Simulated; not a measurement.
**Li₂Se (Fm-3m): gap against strain (epitaxial in the xy plane)**

Li₂Se (started from an entry of an open crystallographic database), relaxed with r2SCAN, then strained (epitaxial in the xy plane; changes of length per length, axes as in the cell below) with the atoms relaxed again within the symmetry that is left. Space group Fm-3m (No. 225), cubic; conventional cell a = 5.987 Å, 17.88 Å³ an atom. Around Li lie 4 Se at 2.59 Å; around Se lie 8 Li at 2.59 Å. Calculated for a static, non-magnetic cell.

```xyz
3
Lattice="0.0000 2.9935 2.9935 2.9935 0.0000 2.9935 2.9935 2.9935 0.0000" Properties=species:S:1:pos:R:3 pbc="T T T"
Li    1.4967    1.4967    1.4967
Li    4.4902    4.4902    4.4902
Se    0.0000    0.0000    0.0000
```

Gaps are the least over each mesh (PBE 8×8×8, r2SCAN 8×8×8, HSE06 6×6×6 when unstrained) and the special points, which keep their unstrained names; stress is the change from the unstrained cell, compression positive.

| strain (%) | free normal strain (%) | gap, PBE (eV) | gap, r2SCAN (eV) | gap, HSE06 (eV) | edges, HSE06 | in-plane stress, r2SCAN (GPa) | energy rise, r2SCAN (meV/atom) |
| --- | --- | --- | --- | --- | --- | --- | --- |
| -1.25 | +0.62 | 2.912 | 3.416 | 3.753 | Γ → X | +1.03 | 1.3 |
| 0.0 | 0.00 | 2.974 | 3.478 | 3.816 | Γ → X | 0.00 | 0.0 |
| +5.16 | -2.35 | 2.738 | 3.230 | 3.569 | Γ → X | -3.54 | 22.1 |

Q: Estimate the row for a strain of +1.17 %.

A:

| strain (%) | free normal strain (%) | gap, PBE (eV) | gap, r2SCAN (eV) | gap, HSE06 (eV) | edges, HSE06 | in-plane stress, r2SCAN (GPa) | energy rise, r2SCAN (meV/atom) |
| --- | --- | --- | --- | --- | --- | --- | --- |
| +1.17 | -0.58 | 2.908 | 3.408 | 3.747 | Γ → X | -0.89 | 1.2 |

Between zero and the nearest strains the slope of the HSE06 gap against strain is +0.050 eV per percent for negative and -0.059 for positive strain; it falls either way, as happens when edge states split or other valleys take over.

The runs are scalar-relativistic, without spin-orbit coupling.

The meshes of the hybrids are coarse, so their gaps aren't converged to the digits shown.

Wall times with 3 atoms in the input: PBE single point (4 runs), 0.63 to 3.8 s each; r2SCAN single point (4 runs), 1.5 to 6.9 s each; HSE06 single point (4 runs), 29 s to 3.6 min each. They ran on 4 threads of various Arm Neoverse and Intel Xeon processors. Launch command: `dft run input.yaml --threads 4 --pin off --max-ram 5529MiB --backend cpu --events-out ev --progress --plain --runs-dir out`. The times give a sense of scale, and aren't a controlled comparison. The hosts were shared with other jobs. The program was a development build.
